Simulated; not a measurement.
LuN under changes of volume

One of the cells (13.532 Å³/atom); the others are scaled copies at fixed shape and fractional positions:

```xyz
2
Lattice="0.0000 2.3830 2.3830 2.3830 0.0000 2.3830 2.3830 2.3830 0.0000" Properties=species:S:1:pos:R:3 pbc="T T T"
Lu    0.0000    0.0000    0.0000
N     2.3830    2.3830    2.3830
```

```yaml
Program: an electronic-structure code
Functional: PBE
Potentials_or_basis: all-electron LAPW, scalar-relativistic
Cutoff: 332 eV (chosen from the basis error)
Basis_error_allowed: 0.0005 eV/atom
k_mesh: 10 × 10 × 10
Occupations: fermi-dirac, width 0.05 eV
Spin: no spin polarisation
```

```tsv
volume (Å³/atom)	energy over the lowest point (meV/atom)	pressure (GPa)
12.720	26.32	11.4
12.991	10.78	7.0
13.262	?	?
13.532	0.00	-0.4
13.803	3.45	-3.6
14.074	12.02	-6.5
14.344	25.22	-9.1
```

Problem. What does the run at 13.262 Å³/atom give?

Solution. Energy over the lowest point 2.23 meV/atom; pressure 3.1 GPa.

Worked out: A Birch-Murnaghan fit of order 3 (a polynomial in V^(-2/3)) to the other rows has its minimum at 13.50 Å³/atom with B0 = V·E''(V) = 170 GPa and B' = 4.1. It gives 2.24 meV/atom at 13.262 Å³/atom, against the run's 2.23, and -dE/dV = 3.1 GPa, against 3.1.

Energies are extrapolated to zero smearing.

Time and hardware: 7 timed runs behind this (PBE single point; inputs of 2 atoms) needed 14 to 23 s of wall time each (median 17 s), on one thread of AMD EPYC 7R43 (Zen 3). Launch command: `dft run input.yaml --threads 1 --pin off --max-ram 3072MiB --backend cpu --events-out ev --progress --plain --runs-dir out`. The hosts were shared with other jobs. The program was a development build.
